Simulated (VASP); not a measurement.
Crystal: HgS.

```
CELL_PARAMETERS angstrom
0.00000 2.92585 2.92585
2.92585 0.00000 2.92585
2.92585 2.92585 0.00000
ATOMIC_POSITIONS crystal
Hg 0.00000 0.00000 0.00000
S 0.75000 0.75000 0.75000
```

Measurements of this composition are mostly on another form, of space group No. 152.

| Item | Value |
| --- | --- |
| Program | VASP 6.6.1 |
| Task | relaxation of cell and atoms |
| Functional | HF |
| Potentials or basis | VASP PAW PBE potentials, release 64 (Hg, S) |
| Cutoff | 600 eV |
| k mesh | 4 × 4 × 4 |
| Occupations | fermi-dirac, width 0.05 eV |
| Spin | no spin polarisation |

At the start: pressure 7.7 GPa; volume 25.05 Å³/atom.

Task: How do energy, volume and symmetry change on relaxing?

Result: Over 3 steps the energy falls by 60.4 meV/atom and the volume is 27.81 Å³/atom (+11.0 %); space group F-43m (No. 216, to 0.05 Å).

Step by step:
```csv
step,energy change (eV),largest force (eV/Å),pressure (GPa),volume (Å³)
1,0.0000,0.0000,7.72,50.09
2,-0.0796,0.0000,-3.34,59.36
3,-0.1208,0.0000,0.01,55.62
```

Final structure:
```
CELL_PARAMETERS angstrom
0.00000 3.02965 3.02965
3.02965 0.00000 3.02965
3.02965 3.02965 0.00000
ATOMIC_POSITIONS crystal
Hg 0.00000 0.00000 0.00000
S 0.75000 0.75000 0.75000
```

Caveat: the k mesh is coarse (spacing up to 0.46 Å⁻¹), so the values aren't converged, least of all with exact exchange; the PAW data sets were made with another functional, which shifts forces and pressure a little; the volume moved by +11 % from the deposited cell, more than functionals usually miss.

The HF cell relaxation behind this (2 atoms in its input) took 30 min on one MPI rank of Intel Xeon Platinum 8488C (Sapphire Rapids). The command was `mpirun -np 1 vasp_std > vasp.out`. The host was shared with other jobs, which can slow a run.
